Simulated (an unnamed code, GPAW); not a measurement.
## A script for CaWO4 (GLLB-SC)

These are simulated results from GPAW 26.7.0, not measurements. The cell began as a database structure and was relaxed with r2SCAN in plane waves (unnamed code). It may be hypothetical. All runs are without spin polarisation.

It is tetragonal, I4_1/a (No. 88); a = 5.243 Å, c = 11.341 Å in the conventional setting, 12.99 Å³ an atom. Around Ca lie 8 O at 2.44–2.47 Å; around W lie 4 O at 1.79 Å; around O lie 1 W at 1.79 Å and 2 Ca at 2.44–2.47 Å.

GLLB-SC is a model potential. Its fundamental gap is the Kohn-Sham gap plus a derivative discontinuity, which the script evaluates at the band edges among the listed k points. Its total energy isn't variational and serves nothing here.

Input script:

```python
import json
from ase import Atoms
from gpaw import GPAW, PW, FermiDirac

atoms = Atoms(['Ca', 'Ca', 'W', 'W', 'O', 'O', 'O', 'O', 'O', 'O', 'O', 'O'],
              cell=[[3.70645067, -5.67035569, -0.04807494], [3.70645067, 5.67035569, -0.04807494], [-3.65785535, 0.0, 3.75535179]],
              scaled_positions=[[0.625022079, 0.374977921, 0.75], [0.374977921, 0.625022079, 0.25], [0.124937144, 0.875062856, 0.75], [0.875062856, 0.124937144, 0.25], [0.942423617, 0.364428608, 0.162140949], [0.635571392, 0.057576383, 0.337859051], [0.057576383, 0.635571392, 0.837859051], [0.364428608, 0.942423617, 0.662140949], [0.280274895, 0.20236839, 0.144838044], [0.79763161, 0.719725105, 0.355161956], [0.719725105, 0.79763161, 0.855161956], [0.20236839, 0.280274895, 0.644838044]],
              pbc=True)
calc = GPAW(mode=PW(400), xc='GLLBSC', kpts={'size': (4, 4, 4), 'gamma': True},
            occupations=FermiDirac(0.02), maxiter=100, legacy_gpaw=True, txt='gpaw.txt')
atoms.calc = calc
res = {'energy': atoms.get_potential_energy(force_consistent=True)}
res['electrons'] = calc.get_number_of_electrons()
res['k'] = calc.get_ibz_k_points().tolist()
res['levels'] = [calc.get_eigenvalues(kpt=i).tolist() for i in range(len(res['k']))]
points = [[0.0, 0.0, 0.0], [0.0, 0.0, 0.5], [-0.250263, 0.250263, 0.5], [-0.749737, -0.250263, 0.5], [-0.5, -0.5, 0.5], [-0.5, 0.5, 0.0], [-0.5, 0.0, 0.5], [-0.5, 0.0, 0.0]]
bands = calc.fixed_density(kpts=points, symmetry='off', nbands=round(res['electrons']) // 2 + 6, convergence={'bands': -2}, txt='bands.txt')
res['points'] = [bands.get_eigenvalues(kpt=i).tolist() for i in range(len(points))]
homo, lumo = bands.get_homo_lumo()
potential = calc.hamiltonian.xc.response.calculate_discontinuity_potential(homo, lumo)
res['discontinuity'] = bands.hamiltonian.xc.response.calculate_discontinuity(potential)
json.dump(res, open('results.json', 'w'))
print('free energy (eV):', round(res['energy'], 5))
```

Command: `python run.py`.

The log gpaw.txt, trimmed of paths, versions and times, then the last line on the terminal. An iter line gives the energy in eV and the logarithms of the changes of orbitals (plane waves alone) and density (c: converged):

```
___ ___ ___ _ _ _
 |   |   |_  | | | |

 | | | | | . | | | |

 |__ |  _|___|_____|  26.7.0
 |___|_|

Input parameters:
  kpts: {gamma: True,
         size: (4, 4, 4)}
  maxiter: 100
  mode: {ecut: 400.0,
         name: pw}
  occupations: {fixmagmom: False,
                name: fermi-dirac,
                width: 0.02}
  xc: GLLBSC

System changes: positions, numbers, cell, pbc, initial_charges, initial_magmoms

Initialize ...

species:
  Ca:
    name:    Calcium
    Z:       20.0
    valence: 10
    core:    10
    charge:  0.0  # [|e|]
    compensation charges:
      type: gauss
      rc: 0.37  # [Å]
      lmax: 2
    cutoffs:
      filter: 2.10  # [Å]
      core: 1.17  # [Å]
    projectors
    | kind |    occ | energy [eV] | rcut [Å] |

    |------|--------|-------------|----------|

    |   3s |  2.000 |     -47.199 |    1.175 |

    |   4s |  2.000 |      -5.401 |    1.175 |

    |   3p |  6.000 |     -27.958 |    1.154 |

    |    p |        |      -0.747 |    1.154 |

    |    d |        |       0.000 |    0.937 |

    Using partial waves for Ca as LCAO basis

  W:
    name:    Tungsten
    Z:       74.0
    valence: 14
    core:    60
    charge:  0.0  # [|e|]
    compensation charges:
      type: gauss
      rc: 0.40  # [Å]
      lmax: 2
    cutoffs:
      filter: 2.36  # [Å]
      core: 2.96  # [Å]
    projectors
    | kind |    occ | energy [eV] | rcut [Å] |

    |------|--------|-------------|----------|

    |   5s |  2.000 |     -80.556 |    1.344 |

    |   6s |  2.000 |      -7.659 |    1.344 |

    |   5p |  6.000 |     -44.785 |    1.355 |

    |   6p |  0.000 |      -2.636 |    1.355 |

    |   5d |  4.000 |      -6.179 |    1.228 |

    |    d |        |      21.032 |    1.228 |

    Using partial waves for W as LCAO basis

  O:
    name:    Oxygen
    Z:       8.0
    valence: 6
    core:    2
    charge:  0.0  # [|e|]
    compensation charges:
      type: gauss
      rc: 0.21  # [Å]
      lmax: 2
    cutoffs:
      filter: 1.17  # [Å]
      core: 0.83  # [Å]
    projectors
    | kind |    occ | energy [eV] | rcut [Å] |

    |------|--------|-------------|----------|

    |   2s |  2.000 |     -28.986 |    0.688 |

    |   2p |  4.000 |     -13.358 |    0.598 |

    |    s |        |      -1.774 |    0.688 |

    |    p |        |      13.853 |    0.598 |

    |    d |        |       0.000 |    0.619 |

    Using partial waves for O as LCAO basis

Reference energy: -930532.705539  # eV

Spin-paired calculation

Convergence criteria:
 Maximum [total energy] change in last 3 cyles: 0.0005 eV / valence electron
 Maximum integral of absolute [dens]ity change: 0.0001 electrons / valence electron
 Maximum integral of absolute [eigenst]ate change: 4e-08 eV^2 / valence electron
 Maximum number of scf [iter]ations: 100
 (Square brackets indicate name in SCF output, whereas a 'c' in
 the SCF output indicates the quantity has converged.)

Symmetries present (total): 2

  ( 1  0  0)  (-1  0  0)
  ( 0  1  0)  ( 0 -1  0)
  ( 0  0  1)  ( 0  0 -1)

64 k-points: 4 x 4 x 4 Monkhorst-Pack grid + [1/8,1/8,1/8]
36 k-points in the irreducible part of the Brillouin zone
       k-points in crystal coordinates                weights
[... 1 lines left out ...]
   1:     0.00000000    0.00000000    0.25000000          2/64
   2:     0.00000000    0.00000000    0.50000000          1/64
   3:     0.00000000    0.25000000   -0.25000000          2/64
   4:     0.00000000    0.25000000    0.00000000          2/64
   5:     0.00000000    0.25000000    0.25000000          2/64
   6:     0.00000000    0.25000000    0.50000000          2/64
   7:     0.00000000    0.50000000    0.00000000          1/64
   8:     0.00000000    0.50000000    0.25000000          2/64
   9:     0.00000000    0.50000000    0.50000000          1/64
          ...
  35:     0.50000000    0.50000000    0.50000000          1/64

Wave functions: Plane wave expansion
  Cutoff energy: 400.000 eV
  Number of coefficients (min, max): 2808, 2859
  Pulay-stress correction: 0.000000 eV/Ang^3 (de/decut=0.000000)
  Using FFTW library
  ScaLapack parameters: grid=1x1, blocksize=None
  Wavefunction extrapolation:
    Improved wavefunction reuse through dual PAW basis

Occupation numbers: Fermi-Dirac:
  width: 0.0200  # eV

Eigensolver
   Davidson(niter=2)

Densities:
  Coarse grid: 32*32*25 grid
  Fine grid: 64*64*50 grid
  Total Charge: 0.000000

Density mixing:
  Method: separate
  Backend: msr1
  Linear mixing parameter: 0.05
  old densities: 10
  Width of damping distribution: 1.1
  Damping of long wavelength oscillations: 20

Hamiltonian:
  XC and Coulomb potentials evaluated on a 64*64*50 grid
  Using the GLLBSC Exchange-Correlation functional
  External potential:
    NoExternalPotential

XC parameters: GLLBSC functional being used consists of
  -----------------------------------------------------------------------
  | Weight | Module     | Description                                   |

  -----------------------------------------------------------------------
  |  1.000 | SCREENING  | GGA_X_PBE_SOL with 2 nearest neighbor stencil |

  |  1.000 | RESPONSE   | eps=0.0500 eV                                 |

  |  1.000 | XC         | GGA_C_PBE_SOL with 2 nearest neighbor stencil |

  -----------------------------------------------------------------------

Total number of cores used: 1

Number of atoms: 12
Number of atomic orbitals: 68
Number of bands in calculation: 62
Number of valence electrons: 96
Bands to converge: occupied

... initialized

Initializing position-dependent things.

Density initialized from atomic densities
Creating initial wave functions:
  62 bands from LCAO basis set
Positions:
   0 Ca     0.963059   -1.417839    2.768439    ( 0.0000,  0.0000,  0.0000)
   1 Ca     2.791987    1.417839    0.890763    ( 0.0000,  0.0000,  0.0000)
   2 W      0.963059    4.253480    2.768439    ( 0.0000,  0.0000,  0.0000)
   3 W      2.791987   -4.253480    0.890763    ( 0.0000,  0.0000,  0.0000)
   4 O      4.250695   -3.277437    0.546069    ( 0.0000,  0.0000,  0.0000)
   5 O      1.333278   -3.277437    1.235457    ( 0.0000,  0.0000,  0.0000)
   6 O     -0.495649    3.277437    3.113132    ( 0.0000,  0.0000,  0.0000)
   7 O      2.421767    3.277437    2.423745    ( 0.0000,  0.0000,  0.0000)
   8 O      1.259097   -0.441758    0.520715    ( 0.0000,  0.0000,  0.0000)
   9 O      4.324877   -0.441758    1.260811    ( 0.0000,  0.0000,  0.0000)
  10 O      2.495949    0.441758    3.138487    ( 0.0000,  0.0000,  0.0000)
  11 O     -0.569831    0.441758    2.398391    ( 0.0000,  0.0000,  0.0000)

Unit cell:
           periodic     x           y           z      points  spacing
  1. axis:    yes    3.706451   -5.670356   -0.048075    32     0.1487
  2. axis:    yes    3.706451    5.670356   -0.048075    32     0.1487
  3. axis:    yes   -3.657855    0.000000    3.755352    25     0.1483

  Lengths:   6.774439   6.774439   5.242382
  Angles:  112.757818 112.757818 113.653989

Effective grid spacing dv^(1/3) = 0.1826

iter:   1  -121.350487
iter:   2  -122.059073   -0.93  -0.87
iter:   3  -110.162200   +0.49  -0.88
iter:   4   -91.929903   -0.58  -0.77
iter:   5   -89.876773   -1.11  -1.44
iter:   6   -89.536047   -1.76  -1.84
iter:   7   -88.102571   -2.20  -1.72
iter:   8   -87.821631   -2.77  -2.56
iter:   9   -88.091227   -3.66  -2.43
iter:  10   -88.103891   -4.81  -3.20
iter:  11   -88.099456c  -5.37  -3.28
iter:  12   -88.104534c  -5.19  -3.51
iter:  13   -88.103614c  -5.88  -3.99
iter:  14   -88.100164c  -6.49  -4.18c
iter:  15   -88.098334c  -6.83  -4.49c
iter:  16   -88.098644c  -7.52c -4.78c

Converged after 16 iterations.

Energy contributions relative to reference atoms: (reference = -930532.705539)

Kinetic:        +54.092288
Potential:      -47.527760
External:        +0.000000
XC:             -92.532626
Entropy (-ST):   -0.000000
Local:           -2.130546
SIC:             +0.000000
--------------------------
Free energy:    -88.098644
Extrapolated:   -88.098644

GLLBSC response reference energy: 1.45762 eV (from HOMO)

Showing only first 2 kpts
 Kpt  Band  Eigenvalues  Occupancy
  0    46      1.45519    2.00000
  0    47      1.45663    2.00000
  0    48      6.53421    0.00000
  0    49      6.91657    0.00000

  1    46      1.07770    2.00000
  1    47      1.27339    2.00000
  1    48      6.63529    0.00000
  1    49      6.92348    0.00000

Fermi level: 4.28093

Gap: 5.078 eV
Transition (v -> c):
  (s=0, k=0, n=47, [0.00, 0.00, 0.00]) -> (s=0, k=0, n=48, [0.00, 0.00, 0.00])
No difference between direct/indirect transitions

free energy (eV): -88.09864
```

The gap in the log is over the mesh alone; results.json adds the listed points. GLLB-SC gives a gap of 6.53 eV (5.078 eV Kohn-Sham over the listed points plus 1.450 eV discontinuity). On the same cell, plane-wave PBE (unnamed code, 6×6×8 k points and the special points) gives a gap of 4.20 eV and r2SCAN a gap of 4.60 eV; on shared hosts these took about 38 and 92 core-seconds on the 12-atom cell. Spin-orbit coupling, left out in all these runs, can cut or reorder the gap by tenths of an eV, up to about 1 eV with Pb or Bi.

No spin-orbit coupling is included; it can move band edges with weight on the heavy atoms by tenths of an eV.
